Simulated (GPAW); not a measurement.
Crystal: MnS.

```
Mn S
1.0
     0.00000    2.47346    2.47346
     2.47346    0.00000    2.47346
     2.47346    2.47346    0.00000
Mn S
1 1
Direct
  0.00000 0.00000 0.00000
  0.75000 0.75000 0.75000
```

The cell is a database's computed one.

Base run:

| Item | Value |
| --- | --- |
| Program | GPAW 26.7.0 |
| Functional | PBEsol |
| Potentials or basis | PAW data sets generated in the run's folder for this functional |
| Cutoff | 600 eV |
| Basis | pw |
| k mesh | 9 × 9 × 9 |
| Occupations | fermi-dirac, width 0.05 eV |
| Spin | collinear spin, ferromagnetic start |
| Starting moments | [4.0, 0.0] μB |

Its results: pressure -2.3 GPa; net moment 0.22 μB per cell; site moments Mn +0.21; S -0.00 μB.

**Question.** The run is repeated on the same cell with these changes: hubbard terms from none to Mn d U = 4 eV. What comes out?

**Answer.** Pressure 49.9 GPa; net moment 4.43 μB per cell; site moments Mn +4.06; S +0.02 μB.

Caveats: the moment fell far below its start of 4 μB, so a state of higher moment may lie lower in energy (some runs); the pressure on the cell as given is tens of GPa (some runs); a cell with one magnetic atom can't hold antiferromagnetic order, which such compounds often take (some runs).

Not every run made on this cell is shown here.

Wall times with 2 atoms in the input: PBEsol single point, 51 s on one thread of Arm Neoverse V2; PBEsol+U band structure, 70 s on one thread of Arm Neoverse V1. Each time covers all that its run computed. The hosts were shared with other jobs, which can slow a run.
